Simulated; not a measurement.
SrCu4As2, a database entry at a rescaled volume

```
Sr As Cu
1.0
     2.12181    3.67508    0.00000
    -2.12181    3.67508    0.00000
     0.00000   -2.45005    7.89287
Sr As Cu
1 2 4
Direct
  0.00000 0.00000 0.00000
  0.24740 0.24740 0.74220
  0.75260 0.75260 0.25780
  0.14340 0.14340 0.43020
  0.85660 0.85660 0.56980
  0.43850 0.43850 0.31550
  0.56150 0.56150 0.68450
```

The numbers come from plane-wave PAW DFT: PBE, no spin polarisation, 420 eV, 8×8×8 Γ-centred k points, fermi-dirac occupations (width 0.1 eV). Nothing was relaxed.

**Question.** Metal or insulator?

**Answer.** It is a metal, with about 1.2 states/eV a cell as the mean within 0.25 eV of the Fermi level.

**Question.** Which element gives electrons and which takes them?

**Answer.** Bader charges in e: Sr +1.34, Cu +0.02 to +0.14, As -0.82. In the mean Sr gives up most and As takes most.

**Question.** What does the stress say?

**Answer.** The pressure is -1.6 GPa (compression positive), so with the atoms held at these fractions the cell would first shrink. The principal stresses -2.1, -2.1, -0.4 GPa differ, so its shape would change too.

**Question.** What do density and ELF say about some of the short contacts?

**Answer.** As–Cu at 2.46 Å: least valence density 0.39 e/Å³ and ELF 0.35 there. Cu–Cu at 2.61 Å: least valence density 0.23 e/Å³ and ELF 0.21 there. Sr–As at 3.18 Å: least valence density 0.13 e/Å³ and ELF 0.11 there. Both are smooth PAW fields, read partly inside the augmentation spheres.

Origin: a database entry at a rescaled volume.

Timing: the run behind this (7 atoms in its input) took 2.6 min (wall time) on one thread (processor not recorded). The program was a development build.
